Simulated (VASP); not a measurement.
# WO3 (P6/mmm) in VASP: notebook, part 2 of 3

VASP 6.6.1.

## 3. Optical spectrum, PBEsol

INCAR

```
SYSTEM = WO3
  PREC = Accurate
  ENCUT = 520
  EDIFF = 1E-6
  ISMEAR = 0
  SIGMA = 0.02
  LREAL = .FALSE.
  LASPH = .TRUE.
  NELM = 100
  ALGO = Normal
  ISIF = 2
  LWAVE = .FALSE.
  LCHARG = .FALSE.
  GGA = PS
  LOPTICS = .TRUE.
  NBANDS = 96
  NEDOS = 2000
  CSHIFT = 0.1
```

KPOINTS

```
Automatic mesh
0
G
  3 3 5
  0 0 0
```

POSCAR

```
WO3
1.0
    7.2980000000      0.0000000000      0.0000000000
   -3.6490000000      6.3202533968      0.0000000000
    0.0000000000      0.0000000000      3.8990000000
W O
3 9
Direct
    0.0000000000      0.5000000000      0.0000000000
    0.5000000000      0.5000000000      0.0000000000
    0.5000000000      0.0000000000      0.0000000000
    0.4240000000      0.2120000000      0.0000000000
    0.2120000000      0.7880000000      0.0000000000
    0.7880000000      0.5760000000      0.0000000000
    0.5760000000      0.7880000000      0.0000000000
    0.7880000000      0.2120000000      0.0000000000
    0.2120000000      0.4240000000      0.0000000000
    0.0000000000      0.5000000000      0.5000000000
    0.5000000000      0.5000000000      0.5000000000
    0.5000000000      0.0000000000      0.5000000000
```

Potentials or basis: VASP PAW PBE potentials, release 64 (W_sv, O).

Started as:

```console
> cat potpaw_PBE.64/W_sv/POTCAR potpaw_PBE.64/O/POTCAR > POTCAR
> mpirun -np 1 vasp_std > vasp.out
```

OUTCAR:

```text
SYSTEM = WO3
   PREC = Accurate
   ENCUT = 520
   EDIFF = 1E-6
   ISMEAR = 0
   LREAL = .FALSE.
   LASPH = .TRUE.
   NELM = 100
   ISIF = 2
   GGA = PS

 ion  position               nearest neighbor table
   1  0.000  0.500  0.000-   5 1.89   8 1.89   6 1.89   9 1.89  10 1.95  10 1.95
   2  0.500  0.500  0.000-   4 1.89   7 1.89   6 1.89   9 1.89  11 1.95  11 1.95
   3  0.500  0.000  0.000-   5 1.89   8 1.89   7 1.89   4 1.89  12 1.95  12 1.95
   4  0.424  0.212  0.000-   2 1.89   3 1.89
   5  0.212  0.788  0.000-   1 1.89   3 1.89
   6  0.788  0.576  0.000-   2 1.89   1 1.89
   7  0.576  0.788  0.000-   2 1.89   3 1.89
   8  0.788  0.212  0.000-   1 1.89   3 1.89
   9  0.212  0.424  0.000-   2 1.89   1 1.89
  10  0.000  0.500  0.500-   1 1.95   1 1.95
  11  0.500  0.500  0.500-   2 1.95   2 1.95
  12  0.500  0.000  0.500-   3 1.95   3 1.95

  LATTYP: Found a hexagonal cell.
 ALAT       =     7.2980000000
 C/A-ratio  =     0.5342559605

  Lattice vectors:

 A1 = (   7.2980000000,   0.0000000000,   0.0000000000)
 A2 = (  -3.6490000000,   6.3202533968,   0.0000000000)
 A3 = (   0.0000000000,   0.0000000000,   3.8990000000)

Analysis of symmetry for initial positions (statically):
=====================================================================
 Subroutine PRICEL returns:
 Original cell was already a primitive cell.

 Routine SETGRP: Setting up the symmetry group for a
 hexagonal supercell.

 Subroutine GETGRP returns: Found 24 space group operations
 (whereof 24 operations were pure point group operations)
 out of a pool of 24 trial point group operations.

The static configuration has the point symmetry D_6h.

Analysis of symmetry for dynamics (positions and initial velocities):
=====================================================================
 Subroutine PRICEL returns:
 Original cell was already a primitive cell.

 Routine SETGRP: Setting up the symmetry group for a
 hexagonal supercell.

 Subroutine GETGRP returns: Found 24 space group operations
 (whereof 24 operations were pure point group operations)
 out of a pool of 24 trial point group operations.

The dynamic configuration has the point symmetry D_6h.

[... 161 lines left out ...]
      1     -74.0462      2.00000
      2     -74.0441      2.00000
      3     -74.0441      2.00000
      4     -38.3771      2.00000
      5     -38.3650      2.00000
      6     -38.3650      2.00000
[... 556 lines left out ...]
     59       9.7708      0.00000
     60       9.7708      0.00000
 [bands above 60 left out]

------------------------ aborting loop because EDIFF is reached ----------------------------------------

  FORCE on cell =-STRESS in cart. coord.  units (eV):
  Direction    XX          YY          ZZ          XY          YZ          ZX
  --------------------------------------------------------------------------------------
  -------------------------------------------------------------------------------------
  Total        7.0501480      7.0501480    -13.5190199      0.0000000      0.0000000      0.0000000
  in kB       62.8083276     62.8083276   -120.4381859      0.0000000      0.0000000      0.0000000
  external PRESSURE =       1.7261565 kB  Pullay stress =       0.0000000 kB

 VOLUME and BASIS-vectors are now :
 -----------------------------------------------------------------------------
  energy-cutoff  :      520.00
  volume of cell :      179.84
      direct lattice vectors                 reciprocal lattice vectors
     7.298000000  0.000000000  0.000000000     0.137023842  0.079110752  0.000000000
    -3.649000000  6.320253397  0.000000000     0.000000000  0.158221504  0.000000000
     0.000000000  0.000000000  3.899000000     0.000000000  0.000000000  0.256476019

 POSITION                                       TOTAL-FORCE (eV/Angst)
 -----------------------------------------------------------------------------------
     -1.82450      3.16013      0.00000        -0.000000      0.000000      0.000000
      1.82450      3.16013      0.00000        -0.000000      0.000000      0.000000
      3.64900      0.00000      0.00000         0.000000      0.000000      0.000000
      2.32076      1.33989      0.00000         0.045515      0.026278      0.000000
     -1.32824      4.98036      0.00000         0.045515     -0.026278     -0.000000
      3.64900      3.64047      0.00000        -0.000000     -0.052557     -0.000000
      1.32824      4.98036      0.00000        -0.045515     -0.026278     -0.000000
      4.97724      1.33989      0.00000        -0.045515      0.026278      0.000000
      0.00000      2.67979      0.00000        -0.000000      0.052557      0.000000
     -1.82450      3.16013      1.94950         0.000000      0.000000      0.000000
      1.82450      3.16013      1.94950         0.000000      0.000000      0.000000
      3.64900      0.00000      1.94950        -0.000000      0.000000      0.000000
 -----------------------------------------------------------------------------------
    total drift:                                0.000000     -0.000000      0.000000

  FREE ENERGIE OF THE ION-ELECTRON SYSTEM (eV)
  ---------------------------------------------------
  free  energy   TOTEN  =      -113.6447423097 eV

  energy  without entropy=     -113.6447423097  energy(sigma->0) =     -113.64474231

 electrical conductivity sigma (Mega S m-1) (frequency dependency in vasprun.xml)
  --------------------------------------------------------------------------------------
       0.000       0.000       0.000
       0.000       0.000       0.000
       0.000       0.000       0.000

  frequency dependent IMAGINARY DIELECTRIC FUNCTION (independent particle, no local field effects) density-density
     E(ev)      X         Y         Z        XY        YZ        ZX
  --------------------------------------------------------------------------------------------------------------
     0.00000     0.00000     0.00000     0.00000     0.00000     0.00000     0.00000
     1.17381     0.49579     0.49579     4.29466     0.00000     0.00000     0.00000
     2.34762     1.21684     1.21684     1.72692     0.00000     0.00000     0.00000
     3.52143    16.05298    16.05298    13.40325     0.00000     0.00000     0.00000
     4.69524     7.71002     7.71002     7.65251     0.00000     0.00000     0.00000
     5.86905     1.56904     1.56904     1.71401     0.00000    -0.00000     0.00000
[... 92 lines left out ...]
   115.03335     0.00006     0.00006     0.00006     0.00000    -0.00000     0.00000
   116.20716     0.00006     0.00006     0.00006     0.00000    -0.00000     0.00000

  frequency dependent      REAL DIELECTRIC FUNCTION (independent particle, no local field effects) density-density
     E(ev)        X           Y           Z          XY          YZ          ZX
  --------------------------------------------------------------------------------------------------------------
     0.00000     8.37767     8.37767    13.29155     0.00000     0.00000     0.00000
     1.17381    10.16581    10.16581    23.20708     0.00000     0.00000    -0.00000
     2.34762     6.26933     6.26933     4.73902     0.00000     0.00000    -0.00000
     3.52143    15.24714    15.24714    -0.31369    -0.00000     0.00000    -0.00000
     4.69524    -1.71983    -1.71983    -0.53732    -0.00000    -0.00000    -0.00000
     5.86905    -2.02122    -2.02122    -0.59324    -0.00000    -0.00000    -0.00000
[... 92 lines left out ...]
   115.03335     0.96551     0.96551     0.96581    -0.00000    -0.00000     0.00000
   116.20716     0.96625     0.96625     0.96654    -0.00000    -0.00000     0.00000

  frequency dependent IMAGINARY DIELECTRIC FUNCTION (independent particle, no local field effects) current-current
     E(ev)      X         Y         Z        XY        YZ        ZX
  --------------------------------------------------------------------------------------------------------------
     0.00000    25.13183    25.13183    41.79502    -0.00000     0.00000     0.00000
     1.17381     2.05523     2.05523     8.04956    -0.00000     0.00000     0.00000
     2.34762     1.66262     1.66262     2.04227    -0.00000     0.00000     0.00000
     3.52143    16.85448    16.85448    13.28517    -0.00000     0.00000     0.00000
     4.69524     7.58950     7.58950     7.57549    -0.00000    -0.00000     0.00000
     5.86905     1.46534     1.46534     1.65795    -0.00000     0.00000     0.00000
[... 92 lines left out ...]
   115.03335     0.00000     0.00000     0.00000    -0.00000    -0.00000    -0.00000
   116.20716     0.00000     0.00000     0.00000    -0.00000    -0.00000    -0.00000

  frequency dependent      REAL DIELECTRIC FUNCTION (independent particle, no local field effects) current-current
     E(ev)        X           Y           Z          XY          YZ          ZX
  --------------------------------------------------------------------------------------------------------------
     0.00000     8.33731     8.33731    13.11870    -0.00000     0.00000     0.00000
     1.17381    10.07035    10.07035    22.38403    -0.00000     0.00000     0.00000
     2.34762     6.17555     6.17555     4.62873    -0.00000     0.00000     0.00000
     3.52143    14.32799    14.32799    -1.06586    -0.00000    -0.00000     0.00000
     4.69524    -2.04017    -2.04017    -0.85156     0.00000    -0.00000    -0.00000
     5.86905    -2.07055    -2.07055    -0.64685     0.00000    -0.00000    -0.00000
[... 92 lines left out ...]
   115.03335     0.96552     0.96552     0.96582     0.00000    -0.00000    -0.00000
   116.20716     0.96625     0.96625     0.96655     0.00000    -0.00000    -0.00000
```

Run time: 1.7 min. Hardware: 1 thread of Intel Xeon 6975P-C (Granite Rapids), shared host; peak memory 0.47 GiB.

What came out:

```yaml
Free_energy: -113.6447 eV
Pressure: 0.2 GPa
Largest_force: 0.053 eV/Å
Band_gap_on_the_k_mesh: 0.62 eV, indirect (least direct gap 1.43 eV)
```

Forces on the atoms (eV/Å):
```
W    0.000  0.000  0.000
W    0.000  0.000  0.000
W    0.000  0.000  0.000
O    0.046  0.026  0.000
O    0.046 -0.026  0.000
O    0.000 -0.053  0.000
O   -0.046 -0.026  0.000
O   -0.046  0.026  0.000
O    0.000  0.053  0.000
O    0.000  0.000  0.000
O    0.000  0.000  0.000
O    0.000  0.000  0.000
```

Dielectric function (mean over the directions given):
| energy (eV) | real part | imaginary part |
| --- | --- | --- |
| 0.29 | 10.16 | 0.11 |
| 1.29 | 16.79 | 3.53 |
| 2.35 | 5.76 | 1.39 |
| 3.35 | 12.40 | 7.81 |
| 4.40 | 2.95 | 7.31 |
| 5.46 | -2.09 | 3.63 |
| 6.46 | 0.75 | 0.92 |
| 7.51 | 1.85 | 2.93 |
| 8.57 | 0.73 | 2.00 |
| 9.57 | 1.56 | 1.79 |
| 10.62 | 0.82 | 1.55 |
| 11.62 | 1.03 | 2.22 |
| 12.68 | 0.05 | 1.63 |
| 13.73 | 0.71 | 1.32 |
| 14.73 | 0.41 | 1.31 |
| 15.79 | 0.49 | 1.14 |
| 16.84 | 0.67 | 1.06 |
| 17.84 | 0.81 | 1.11 |
| 18.90 | 0.81 | 1.15 |
| 19.95 | 0.59 | 1.32 |

Caveat: spectra need much finer meshes, so this one isn't converged; independent-particle spectra lack excitons; the PAW data sets were made with another functional, which shifts forces and pressure a little; spin-orbit coupling is left out, which moves the levels of the heavy elements; an odd mesh through Γ misses points on the zone boundary, where band edges often lie. A hybrid or GW would open this gap; PBEsol tends to underestimate it.

[end of part 2 of 3]
